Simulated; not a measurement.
# HfSi (Pnma) under several functionals

Plane-wave DFT with scalar-relativistic PAW potentials. The same structure was relaxed (cell and atoms, symmetry kept) in separate runs at each level. Whether it is the stable form of this composition wasn't checked. No spin polarisation.

| level | cutoff (eV) | k mesh | V (Å³/atom) | a (Å) | b (Å) | c (Å) |
| --- | --- | --- | --- | --- | --- | --- |
| LDA | 420 | 6×10×8 | 16.284 | 6.769 | 3.728 | 5.163 |
| PBEsol | 420 | 6×10×8 | 16.676 | 6.822 | 3.760 | 5.202 |
| r2SCAN | 500 | 6×10×8 | 16.921 | 6.863 | 3.775 | 5.225 |

Q: Where does PBE (420 eV, k mesh 6×10×8) fall?

A: V (Å³/atom) 17.169, a (Å) 6.897, b (Å) 3.795, c (Å) 5.248. Its volume is the largest of the set. The usual order of volumes, LDA < PBEsol < PBE, holds here (16.284, 16.676, 17.169 Å³/atom). As a rule LDA overbinds; PBEsol, built on the gradient expansion of slowly varying densities, lies between LDA and PBE; PBE's stronger gradient term for exchange weakens bonds. r2SCAN lies 1.4 % under PBE in volume.

Spin–orbit coupling is left out, which can shift energies with elements as heavy as these.

Wall time of the runs with 8 atoms in the input: PBEsol cell relaxation, 17 s; r2SCAN cell relaxation, 2.2 min; PBE cell relaxation, 2.5 min; LDA cell relaxation, 3 min. They ran on 8 threads of various AMD EPYC and Arm Neoverse processors. This isn't a like-for-like benchmark. The hosts were shared, so the times are rough. The program was a development build.
